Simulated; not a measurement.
Level of theory: DFT PBE, scalar-relativistic, plane waves, PAW. Settings: cutoff 420 eV, Γ-centred meshes no coarser than 0.19 Å⁻¹ for metals and 0.3 Å⁻¹ for insulators (2π included), Gaussian smearing.

All energies are static (0 K, no zero-point motion). Only the structures computed here compete, so a lower one can exist. No run is spin-polarised.

Task: Order these relaxed structures of KCl by energy, lowest first, with the energy over the lowest of them.
A. Space group Pm-3m (No. 221), cubic, a = 3.835 Å. K has 8 Cl at 3.32 Å and 6 K at 3.84 Å; Cl is coordinated by 8 K at 3.32 Å and 6 Cl at 3.84 Å.
B. Space group P6/mmm (No. 191), hexagonal, a = 7.465 Å, c = 4.441 Å. K has 4 Cl at 3.09 Å; Cl on Wyckoff site a (1 atom of the primitive cell) is coordinated by 6 K at 3.73 Å (next Cl at 4.44 Å); around Cl on Wyckoff site d (2 atoms of the primitive cell) lie 6 K at 3.09 Å.
C. Space group Fm-3m (No. 225), cubic, a = 6.380 Å. K has 6 Cl at 3.19 Å; Cl is coordinated by 6 K at 3.19 Å.
D. Space group Cmcm (No. 63), orthorhombic, a = 4.112 Å, b = 12.389 Å, c = 4.849 Å. Around K lie 5 Cl at 3.16–3.18 Å (next Cl at 3.67 Å); around Cl lie 5 K at 3.16–3.18 Å (next K at 3.67 Å).

Result: C (0 meV/atom), D (58 meV/atom), A (78 meV/atom), B (200 meV/atom).

Wall-clock times, where recorded: PBE cell relaxation (10 runs, 2 to 6 atoms), 0.58 to 36 s each on 1 to 4 threads; PBE relaxation (2 atoms), 20 s on one thread. They ran on various AMD EPYC, Arm Neoverse and Intel Xeon processors (where recorded). This isn't a like-for-like benchmark. Some hosts were shared, and the program was a development build.
